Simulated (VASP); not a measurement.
# PbO: 2 changes to a working input (energy to pull the layers apart)

PbO, P4/nmm (no. 129), 4 atoms in the cell. rev-vdW-DF2; PAW potentials Pb_d, O (PBE set).

This input works:

INCAR:
```
SYSTEM = PbO
  PREC = Accurate
  ENCUT = 520
  EDIFF = 1E-7
  ISMEAR = 0
  SIGMA = 0.02
  LREAL = .FALSE.
  LASPH = .TRUE.
  GGA_COMPAT = .FALSE.
  ALGO = Normal
  NELM = 150
  ISIF = 2
  LWAVE = .FALSE.
  LCHARG = .FALSE.
  GGA = MK
  PARAM1 = 0.1234568
  PARAM2 = 0.7114
  ZAB_VDW = -1.8867
  LUSE_VDW = .TRUE.
  AGGAC = 0.0
  KPAR = 4
```

KPOINTS.step1:
```
Automatic mesh
0
Gamma
  4 4 4
  0 0 0
```

KPOINTS.step2:
```
Automatic mesh
0
Gamma
  4 4 2
  0 0 0
```

POSCAR.step1:
```
PbO
1.0
    3.9900000000      0.0000000000      0.0000000000
    0.0000000000      3.9900000000      0.0000000000
    0.0000000000      0.0000000000      5.0100000000
Pb O
2 2
Direct
    0.5000000000      0.0000000000      0.7600000000
    0.0000000000      0.5000000000      0.2400000000
    0.5000000000      0.5000000000      0.0000000000
    0.0000000000      0.0000000000      0.0000000000
```

POSCAR.step2:
```
PbO
1.0
    3.9900000000      0.0000000000      0.0000000000
    0.0000000000      3.9900000000      0.0000000000
    0.0000000000      0.0000000000     13.0100000000
Pb O
2 2
Direct
    0.5000000000      0.0000000000      0.9075787860
    0.0000000000      0.5000000000      0.0924212140
    0.5000000000      0.5000000000      0.0000000000
    0.0000000000      0.0000000000      0.0000000000
```

Commands (each step's output is kept before the next begins):
```
cat potpaw_PBE.64/Pb_d/POTCAR potpaw_PBE.64/O/POTCAR > POTCAR
cp KPOINTS.step1 KPOINTS
cp POSCAR.step1 POSCAR
mpirun -np 4 vasp_std > vasp.out
rm WAVECAR CHG
cp KPOINTS.step2 KPOINTS
cp POSCAR.step2 POSCAR
mpirun -np 4 vasp_std > vasp.out
```

Change A:

```
(all steps)
- AGGAC = 0.0
+ AGGAC = 1.0
```

Change B:

```
(all steps)
- ENCUT = 520
+ ENCUT = 150
```

How does each of the changed runs end?

## Answer

- A: The run ends normally, but its results are wrong: stress along the normal -5.184 in place of 0.588 GPa; separation energy at the given spacing 39.69 in place of 16.63 meV/Å². Semilocal correlation left on beside the nonlocal term.
- B: The run ends normally, but its results are wrong: stress along the normal -384.657 in place of 0.588 GPa; separation energy at the given spacing 8.28 in place of 16.63 meV/Å². Cutoff far too low.

The van der Waals functional takes its semilocal correlation from the LDA. With AGGAC = 1 the GGA's correlation is counted too.

The working inputs serve as the yardstick here. Their own meshes and cutoffs needn't be converged.

Time and hardware: 4 timed runs behind this (inputs of 4 atoms) needed 26 s to 2.5 h of wall time each, on 4 MPI ranks of Intel Xeon 6975P-C (Granite Rapids). Of these: rev-vdW-DF2 relaxation, 2.5 h. The hosts were shared with other jobs.
